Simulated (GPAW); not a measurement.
Runs of GPAW 26.7.0 on HfS3. Symmetry: P2_1/m, No. 11, monoclinic system. The conventional cell has a = 5.134 Å, b = 3.599 Å, c = 9.169 Å, α = 90.00°, β = 97.56°, γ = 90.00°. Around Hf (site symmetry m) lie 8 S at 2.58 to 2.72 Å. Around S (site symmetry m) lie 1 S at 2.07 Å. S (site symmetry m) is surrounded by 4 Hf at 2.58 to 2.72 Å. S (site symmetry m) is surrounded by 1 S at 2.07 Å. The cell is a database's computed one.

| task | level | potentials or basis | cell | k mesh | band path | band points | gap on the mesh (eV) | pressure (GPa) | largest force (eV/Å) |
| --- | --- | --- | --- | --- | --- | --- | --- | --- | --- |
| single point | TB-mBJ | GPAW PAW data sets for LDA (gpaw-data 1.2.1), pw | as given | 4 × 6 × 2 | - | - | 1.84 | - | - |
| single point | PBE | GPAW PAW data sets (gpaw-data 1.2.1), pw | as given | 5 × 7 × 3 | - | - | 1.12 | (a) | (b) |
| single point | PBE | GPAW PAW data sets (gpaw-data 1.2.1), pw | atoms moved at random, drawn with an rms of 0.05 Å | 5 × 7 × 3 | - | - | 1.11 | 3.3 | 1.29 |
| band structure | r2SCAN | GPAW PAW data sets (gpaw-data 1.2.1), pw | as given | 4 × 5 × 2 | GYHCEM1AXH1,MDZ,YD | 80 | 1.47 | 1.0 | 0.22 |

Alike in all rows: no spin polarisation; cutoff (eV) 600; smearing fermi-dirac 0.05 eV.

Q: Estimate the missing entries.

A: (a) 2.2; (b) 0.51.

Caveats: spin-orbit coupling is left out, which moves the levels of the heavy elements; the PAW data sets were made with another functional, which shifts forces and pressure a little (some runs); an odd mesh through Γ misses points on the zone boundary, where band edges often lie (some runs); a model potential gives levels but no total energy (some runs); this functional lacks dispersion, which binds the layers, so the pressure and a relaxed spacing across them are unreliable (some runs).

A k mesh can miss the band edges, and the runs leave out spin-orbit coupling on Hf.

Wall times with 8 atoms in the input: PBE single point (2 runs), 5 to 5.3 min each on one thread of Arm Neoverse V2; TB-mBJ single point, 22 min on one thread of AMD EPYC 7R43 (Zen 3); r2SCAN band structure, 30 min on one thread of AMD EPYC 7R43 (Zen 3). The times give a sense of scale, and aren't a controlled comparison. The hosts were shared, so the times are rough.
